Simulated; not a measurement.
# CuPd: the effect of functional

The system is CuPd.

```
CELL_PARAMETERS angstrom
1.38114 0.79740 4.30170
-1.38114 0.79740 4.30170
0.00000 -1.59481 4.30170
ATOMIC_POSITIONS crystal
Pd 0.50000 0.50000 0.50000
Cu 0.00000 0.00000 0.00000
```

The cell comes from a database or a generator and needn't be the stable form of this composition.

The cell isn't the ideal one: volume scaled by 1.06.

Alike in all runs:

- Program: an electronic-structure code
- Task: single point
- Potentials or basis: built-in PAW
- k mesh: 11 × 11 × 11
- Occupations: fermi-dirac, width 0.05 eV
- Spin: no spin polarisation

| functional | cutoff | pressure (GPa) |
| --- | --- | --- |
| LDA | 420 eV (not typed: the program's choice for these potentials) | -17.4 |
| PBEsol | 420 eV (not typed: the program's choice for these potentials) | -12.2 |
| r2SCAN | 500 eV (not typed: the program's choice for these potentials) | ? |

Task: What does the run with functional r2SCAN give?

Result: Pressure -9.1 GPa.

Caveats: the PAW data sets come from PBE, with cores solved anew for the run's functional, which leaves a small shift of forces and pressure.

Wall times with 2 atoms in the input: PBEsol single point, 5.2 s; LDA single point, 5.3 s; r2SCAN single point, 10 s. They ran on one thread of Intel Xeon at 2.3 GHz. The times give a sense of scale, and aren't a controlled comparison. The hosts were shared with other jobs. The program was a development build.
